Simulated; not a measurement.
## ScGa15O24: frames of a relaxation, Sc_Ga, charge +0, atoms relaxed at the host's cell

All numbers are calculated (PBEsol, no spin polarisation, no spin-orbit coupling; PAW set soft_2, 420 eV, k-mesh 2×2×2 shifted by half a step), not measured.

Positions in Å and forces in eV/Å; free energies count from the last frame.

```
40
Lattice="4.758 -1.524 5.648 6.139 4.571 0.004 -1.380 6.095 5.644" Properties=species:S:1:pos:R:3:forces:R:3 pbc="T T T" step=1 dE=0.423eV
Sc    8.002    7.618    9.519    0.104    0.001   -0.103
Ga    3.244    6.095    3.871   -0.026   -0.144    0.000
Ga    3.244    0.000    3.871   -0.016    0.141   -0.002
Ga    3.244    3.047    3.871   -0.008    0.003    0.015
Ga    6.273    3.047    7.424    0.024    0.021    0.001
Ga    1.515    1.524    1.777    0.001   -0.013    0.000
Ga    6.273    6.095    7.424   -0.049   -0.047   -0.053
Ga    6.273    9.142    7.424    0.002    0.038   -0.043
Ga    4.745    4.571    1.158   -0.078    0.182    0.049
Ga    3.364    7.618    6.802   -0.060   -0.194    0.071
Ga    3.364    1.524    6.802   -0.104   -0.121   -0.008
Ga    3.364    4.571    6.802   -0.094    0.132   -0.016
Ga    6.152    1.524    4.494   -0.055    0.019   -0.146
Ga    4.772    4.571   10.138    0.149   -0.054    0.038
Ga    6.152    4.571    4.494   -0.005   -0.015    0.031
Ga    6.152    7.618    4.494    0.162    0.051    0.008
O     3.777    3.047    9.847    1.887   -0.005    0.353
O     5.158    6.095    4.203   -0.034    0.046   -0.003
O     3.777    6.095    9.847   -0.040   -0.054    0.010
O     5.158    3.047    4.203    0.009    0.011    0.006
O     4.359    3.047    7.092    0.004   -0.007    0.029
O     5.739    6.095    1.448    0.058   -0.008    0.014
O     4.359    6.095    7.092    0.040   -0.006   -0.003
O     5.739    3.047    1.448   -0.028    0.022   -0.060
O     3.408    4.571    2.470   -0.001   -0.025    0.001
O     3.408    1.524    2.470   -0.004    0.024    0.003
O     8.167    6.095    8.118    0.165   -0.908   -0.956
O     2.028    4.571    8.114    0.158    0.907   -0.956
O     6.108    7.618    8.825   -1.634    0.007   -0.529
O     6.108    4.571    8.825    0.027    0.044    0.002
O     7.489    4.571    3.181    0.019   -0.032    0.018
O     1.350    3.047    3.178   -0.010   -0.015   -0.024
O     6.636    7.618    6.268   -0.012   -0.002    0.019
O     6.636    4.571    6.268   -0.038   -0.019   -0.023
O     0.497    6.095    6.264   -0.059    0.018   -0.014
O     6.636    1.524    6.268    0.024    0.002   -0.016
O     2.880    4.571    5.028    0.013   -0.031   -0.029
O     2.880    1.524    5.028    0.010    0.028   -0.025
O     2.880    7.618    5.028   -0.251   -1.383    1.172
O     9.019    3.047    5.032   -0.251    1.384    1.172
```

```
40
Lattice="4.758 -1.524 5.648 6.139 4.571 0.004 -1.380 6.095 5.644" Properties=species:S:1:pos:R:3:forces:R:3 pbc="T T T" step=2 dE=0.049eV
Sc    7.996    7.618    9.535    0.117    0.019    0.066
Ga    3.249    6.081    3.875   -0.029   -0.050   -0.042
Ga    3.237    0.012    3.873   -0.023    0.011   -0.031
Ga    3.240    3.049    3.871   -0.004    0.023   -0.018
Ga    6.272    3.045    7.418    0.009    0.044   -0.013
Ga    1.523    1.528    1.773   -0.010   -0.028   -0.028
Ga    6.275    6.085    7.413   -0.007   -0.030   -0.006
Ga    6.264    9.149    7.412    0.026    0.011   -0.016
Ga    4.745    4.587    1.181   -0.033    0.055    0.025
Ga    3.368    7.605    6.827    0.013   -0.075    0.058
Ga    3.370    1.518    6.792   -0.070   -0.028    0.035
Ga    3.365    4.573    6.793   -0.077    0.049    0.018
Ga    6.127    1.523    4.487   -0.017    0.011   -0.070
Ga    4.799    4.582   10.139    0.103   -0.055    0.006
Ga    6.151    4.571    4.488    0.057   -0.030    0.032
Ga    6.182    7.609    4.499    0.073    0.076   -0.006
O     3.830    3.047    9.862    0.556   -0.006    0.109
O     5.164    6.099    4.207   -0.042    0.006   -0.003
O     3.769    6.084    9.851   -0.026   -0.006    0.010
O     5.149    3.054    4.201   -0.011    0.002   -0.003
O     4.355    3.047    7.094   -0.008   -0.006    0.016
O     5.751    6.101    1.454    0.047   -0.012    0.018
O     4.366    6.086    7.096    0.039   -0.020   -0.013
O     5.731    3.051    1.438   -0.031    0.034   -0.072
O     3.401    4.568    2.477    0.091   -0.028   -0.014
O     3.406    1.528    2.480    0.052    0.027   -0.006
O     8.169    6.053    8.093    0.032   -0.228   -0.238
O     2.021    4.611    8.088    0.037    0.227   -0.218
O     6.050    7.617    8.795   -0.412    0.018   -0.134
O     6.122    4.571    8.818   -0.070    0.051    0.033
O     7.486    4.573    3.175   -0.041   -0.025    0.050
O     1.358    3.046    3.168   -0.021   -0.035   -0.020
O     6.650    7.617    6.274    0.000   -0.031   -0.014
O     6.638    4.563    6.258   -0.087   -0.007   -0.011
O     0.510    6.103    6.264   -0.105    0.029    0.006
O     6.636    1.525    6.256    0.008    0.009    0.010
O     2.874    4.565    5.026    0.010   -0.036   -0.016
O     2.873    1.531    5.025    0.016    0.032    0.001
O     2.864    7.568    5.067   -0.085   -0.440    0.248
O     8.997    3.096    5.069   -0.078    0.443    0.252
```

```
40
Lattice="4.758 -1.524 5.648 6.139 4.571 0.004 -1.380 6.095 5.644" Properties=species:S:1:pos:R:3:forces:R:3 pbc="T T T" step=5 dE=0.000eV
Sc    8.009    7.618    9.569    0.000    0.000   -0.001
Ga    3.254    6.069    3.866    0.000    0.000   -0.001
Ga    3.234    0.022    3.865    0.000   -0.001    0.000
Ga    3.244    3.051    3.864    0.000    0.001    0.000
Ga    6.265    3.046    7.413    0.001    0.000   -0.001
Ga    1.522    1.532    1.769    0.000    0.000   -0.001
Ga    6.275    6.083    7.418    0.000    0.000    0.000
Ga    6.261    9.146    7.413    0.000    0.000    0.002
Ga    4.749    4.599    1.186    0.000    0.001    0.000
Ga    3.374    7.592    6.833    0.000    0.000    0.000
Ga    3.361    1.519    6.791    0.000   -0.001    0.000
Ga    3.355    4.573    6.790    0.000   -0.001    0.000
Ga    6.116    1.524    4.481    0.000    0.000   -0.001
Ga    4.820    4.587   10.144    0.000    0.001   -0.001
Ga    6.154    4.571    4.490    0.000    0.000    0.000
Ga    6.208    7.602    4.503    0.000   -0.001    0.000
O     3.867    3.044    9.873   -0.001   -0.001   -0.001
O     5.167    6.103    4.213    0.001    0.000    0.000
O     3.767    6.079    9.855    0.001    0.001    0.000
O     5.149    3.058    4.188    0.000    0.000    0.000
O     4.345    3.047    7.099    0.000    0.001    0.000
O     5.753    6.110    1.463    0.001    0.000    0.001
O     4.370    6.076    7.097    0.000    0.001    0.000
O     5.728    3.051    1.399    0.000   -0.001    0.000
O     3.407    4.565    2.475    0.000    0.000    0.000
O     3.412    1.531    2.479    0.000    0.000    0.000
O     8.165    6.039    8.091   -0.001    0.001    0.002
O     2.017    4.624    8.085    0.000    0.000   -0.001
O     6.034    7.622    8.787    0.000    0.000   -0.001
O     6.122    4.572    8.815    0.000    0.000    0.001
O     7.481    4.574    3.176    0.000    0.000   -0.001
O     1.364    3.042    3.158    0.000    0.000    0.001
O     6.663    7.610    6.279    0.000    0.001   -0.001
O     6.620    4.561    6.261    0.000    0.000    0.001
O     0.492    6.107    6.273    0.000   -0.001    0.000
O     6.636    1.530    6.249    0.001    0.000    0.000
O     2.867    4.558    5.021    0.000    0.000    0.000
O     2.875    1.540    5.022    0.000    0.000   -0.001
O     2.846    7.530    5.078    0.000   -0.001    0.001
O     8.983    3.133    5.081   -0.001    0.001    0.001
```

Cost: 4 timed runs behind this (inputs of 10 to 40 atoms) took 12 s to 1.7 min of wall time each, on 8 threads of Arm Neoverse N1. For example: PBEsol single point (40 atoms), 12 s; PBEsol cell relaxation (10 atoms), 31 s; PBEsol relaxation (40 atoms), 1.7 min. Launch command: `dft run input.yaml --threads 8 --pin off --max-ram 16384MiB --backend cpu --events-out ev --progress --plain --runs-dir out`. Each time covers all that its run computed. The machines were shared, so the times are rough. The program was a development build.
